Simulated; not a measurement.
# ZrPt: one input, then a changed one

The cell is the one relaxed in the Materials Project (mp-11554), not relaxed further here; entries there can be hypothetical. The listed cell was then made from it by scaling, straining or moving an atom.

First run: DFT, PBE, PAW with the program's default frozen-core files, scalar-relativistic.

Command: `dft run input.yaml --threads 1 --pin off --max-ram 2048MiB --backend cpu --events-out ev --progress --plain --runs-dir out` The run took 4.1 s on 1 thread of Arm Neoverse V2, with other jobs on the host.

```yaml
crystal:
  lattice:
    - [3.4043280575, 0.0, 0.0]
    - [0.0, 3.4043280575, 0.0]
    - [0.0, 0.0, 3.4043280575]
  atoms:
    - { symbol: Zr, position: [0.5, 0.5, 0.5] }
    - { symbol: Pt, position: [0.0, 0.0, 0.0] }
kpoints:
  mp_grid: { grid: [10, 10, 10] }
scf:
  occupations: { method: fermi_dirac, width: 0.05 }
hamiltonian:
  xc: pbe
  pseudopotentials: { kind: paw }
output:
  forces: true
  stress: true
  eigenvalues: true
  efg: { contact_densities: true }
```

Result: converged; pressure -6.70 GPa; no gap on the k mesh; 6 SCF iterations.

Spin–orbit coupling is left out, though it moves levels of the heavy atoms by tenths of an eV or more.

The input is then changed:

```diff
@@ -8,10 +8,10 @@
     - { symbol: Pt, position: [0.0, 0.0, 0.0] }
 kpoints:
-  mp_grid: { grid: [10, 10, 10] }
+  mp_grid: { grid: [10, 10, 10], shift: [0.5, 0.5, 0.5] }
 scf:
   occupations: { method: fermi_dirac, width: 0.05 }
 hamiltonian:
   xc: pbe
-  pseudopotentials: { kind: paw }
+  pseudopotentials: { kind: paw, source: jth }
 output:
   forces: true
@@ -19,3 +19,9 @@
   eigenvalues: true
   efg: { contact_densities: true }
+  write_density: true
+  write_potential: true
+  elf: true
+  volumetric_format: npy
+basis:
+  ecutwfc: "51.4 Ry"
```

Task: Predict the outcome of the changed run.

Result: It converged; pressure -6.73 GPa; no gap on the k mesh; 8 SCF iterations.

The results part of its log:

```
SCF 1 converged in 8 iterations: F = -14349.003887 eV  dr2 = 1.48e-8
  greatest PAW one-centre occupation: 0.985 electrons in one spin orbital (limit 2), on the Zr atom at site 0 (counted from 0), in its partial waves of l = 0
SCF converged after 8 iterations
Free energy (F): -14349.003887 eV
Harris-Foulkes:  -14349.003887 eV  (|F-HF|=1.31e-8)
Internal energy: -14348.984710 eV  (E = F + TS)
E sigma→0 (E₀):  -14348.994299 eV
Entropy (-TS):   -0.019177 eV (-9.589 meV/atom)
Fermi energy:    15.151929 eV
--- Per-component energies (eV) ---
  E_band       = 22.317538
  E_kinetic    = 535.881235
  E_local      = -1070.211002  (includes V_loc(G=0)·N_el)
  E_nonlocal   = 557.993988
  E_hartree    = 260.579139
  E_xc         = -261.544719
  E_vxc        = -298.258621  (∫ρ·V_xc dr)
  E_paw        = -12500.491028  (= ΣΔE_a)
  E_vpaw       = -224.245099  (= ΣTr[D̂ρ^β])
  E_aug_tail   = 0.000061  (compensation charges beyond the density's cutoff)
  E_ewald      = -1871.192384
  E_smearing   = -0.019177  (= −TS)
  E_closure    = 0.000000  (closes the sum)
  Σ components = -14349.003887   (vs F -14349.003887, Δ=0.00e0)
--- Forces (eV/Å), atoms counted from 1 ---
  atom   1  Zr     0.00000000    -0.00000000     0.00000000
  atom   2  Pt    -0.00000000     0.00000000     0.00000000
  max |Σ_I F_I| component: 2.65e-29 eV/Å
--- Stress (GPa, compression-positive) ---
       -6.728367       0.000000       0.000000
        0.000000      -6.728367       0.000000
        0.000000       0.000000      -6.728367
  P = ⅓ Tr σ = -6.7284 GPa (-67.284 kbar)
--- PAW observables at the nuclei: V_zz in 10²¹ V/m², potentials from the cell's mean, atoms counted from 1 ---
  atom   1  Zr V_zz =    -0.000000   η = 0.0000   by run symmetry: forbidden
            electrostatic potential = -5919.921580 V   contact ρ = 508696.564597 e/Å³
  atom   2  Pt V_zz =    +0.000000   η = 0.0000   by run symmetry: forbidden
            electrostatic potential = -15988.626006 V   contact ρ = 14406675.656074 e/Å³
--- Band table (eV; the first three rows and the last of 35) ---
  k-point 0: bands = ["-34.4317", "-12.2938", "-12.2911", "-12.2911", "7.4733", "10.1257", "10.1257", "12.1724", "12.1724", "12.2608", "15.9118", "15.9118", "18.1273", "18.5625", "18.5625"]
  k-point 1: bands = ["-34.4275", "-12.3498", "-12.2890", "-12.2878", "7.8234", "10.2633", "10.3532", "12.1033", "12.1300", "12.3399", "15.6393", "15.9986", "17.3305", "17.7089", "18.5373"]
  k-point 2: bands = ["-34.4207", "-12.4417", "-12.2830", "-12.2824", "8.4733", "10.5151", "10.7328", "12.0441", "12.0672", "12.4229", "15.1754", "15.8355", "16.6481", "16.8067", "18.3065"]
  k-point 34: bands = ["-34.3691", "-12.5168", "-12.5168", "-12.5162", "11.1243", "11.2309", "11.2309", "12.7343", "12.7343", "12.7438", "13.7672", "13.7672", "17.4764", "19.0267", "19.0267"]
```
